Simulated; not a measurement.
## Band structure of ScAg

```yaml
crystal:
  lattice:
    - [3.42110, 0.00000, 0.00000]
    - [0.00000, 3.42110, 0.00000]
    - [0.00000, 0.00000, 3.42110]
  atoms:
    - { symbol: Sc, position: [0.50000, 0.50000, 0.50000] }
    - { symbol: Ag, position: [0.00000, 0.00000, 0.00000] }
```

Atom numbers follow the list: Sc1, Ag2.

Conventional cell: a = 3.421 Å, b = 3.421 Å, c = 3.421 Å, α = 90.00°, β = 90.00°, γ = 90.00°. Sc (atom 1) is surrounded by 8 Ag at 2.96 Å. Ag (atom 2) is surrounded by 8 Sc at 2.96 Å.

Structure from Materials Project entry mp-11237 (possibly hypothetical), not relaxed further.

Level of theory: DFT, PBEsol, all-electron LAPW, scalar-relativistic.

Settings: a Γ-centred 10×10×10 k mesh, Fermi–Dirac smearing of 0.05 eV, basis error target 0.25 meV/atom, no spin polarisation.

Points in fractions of the reciprocal vectors of this cell: Γ (0, 0, 0), X (0, 0.5, 0), M (0.5, 0.5, 0), R (0.5, 0.5, 0.5). The path joins them by straight lines in the order Γ–X–M–Γ–R–X–R–M; legs that retrace an earlier one aren't tabulated. Energies are in eV from the Fermi level.

(1) Metal or insulator at this level of theory?

(2) Tabulate bands 13 to 17, counted from the lowest band of the run, along the path.

Answers

(1) No gap opens: metallic or semimetallic.

(2) 
| k (1/Å) | point | band 13 | band 14 | band 15 | band 16 | band 17 |
| --- | --- | --- | --- | --- | --- | --- |
| 0.00 | Γ | -4.65 | -4.65 | 0.54 | 0.54 | 2.66 |
| 0.23 |  | -4.68 | -4.63 | 0.47 | 0.52 | 2.32 |
| 0.46 |  | -4.76 | -4.59 | 0.14 | 0.31 | 1.72 |
| 0.69 |  | -4.54 | -4.35 | -1.11 | 0.15 | 1.26 |
| 0.92 | X | -4.53 | -3.21 | -2.44 | 0.07 | 1.10 |
| 1.15 |  | -4.61 | -2.82 | -2.45 | 0.25 | 1.07 |
| 1.38 |  | -4.74 | -2.38 | -1.89 | 0.67 | 0.89 |
| 1.61 |  | -4.29 | -2.09 | -0.76 | 0.40 | 0.97 |
| 1.84 | M | -4.12 | -1.79 | -0.01 | -0.01 | 0.87 |
| 2.16 |  | -4.42 | -2.75 | -0.33 | 0.18 | 1.04 |
| 2.49 |  | -4.71 | -4.46 | 0.16 | 0.41 | 1.00 |
| 2.81 |  | -4.71 | -4.63 | 0.46 | 0.51 | 1.95 |
| 3.14 | Γ | -4.65 | -4.65 | 0.54 | 0.54 | 2.66 |
| 3.53 |  | -4.74 | -4.63 | 0.49 | 0.49 | 1.69 |
| 3.93 |  | -4.92 | -4.06 | 0.37 | 0.37 | 1.51 |
| 4.33 |  | -4.40 | -2.20 | -0.62 | -0.62 | 2.43 |
| 4.73 | R | -4.10 | -1.22 | -1.22 | -1.22 | 3.17 |
| 5.05 |  | -4.24 | -1.72 | -1.05 | -0.72 | 2.46 |
| 5.38 |  | -4.67 | -2.29 | -1.34 | 0.20 | 1.33 |
| 5.70 |  | -4.70 | -2.51 | -2.45 | 0.43 | 0.88 |
| 6.02 | X | -4.53 | -3.21 | -2.44 | 0.07 | 1.10 |
| 7.32 | R | -4.10 | -1.22 | -1.22 | -1.22 | 3.17 |
| 7.55 |  | -4.10 | -1.37 | -1.10 | -1.10 | 2.65 |
| 7.78 |  | -4.11 | -1.59 | -0.75 | -0.75 | 1.75 |
| 8.01 |  | -4.12 | -1.74 | -0.28 | -0.28 | 1.10 |
| 8.24 | M | -4.12 | -1.79 | -0.01 | -0.01 | 0.87 |

Time and hardware: the run behind this (2 atoms in its input) needed 23 s on one thread (processor not recorded). The command was `dft run input.yaml --threads 1 --pin off --max-ram 2048MiB --backend cpu --events-out ev --progress --plain --runs-dir out`. The program was a development build.
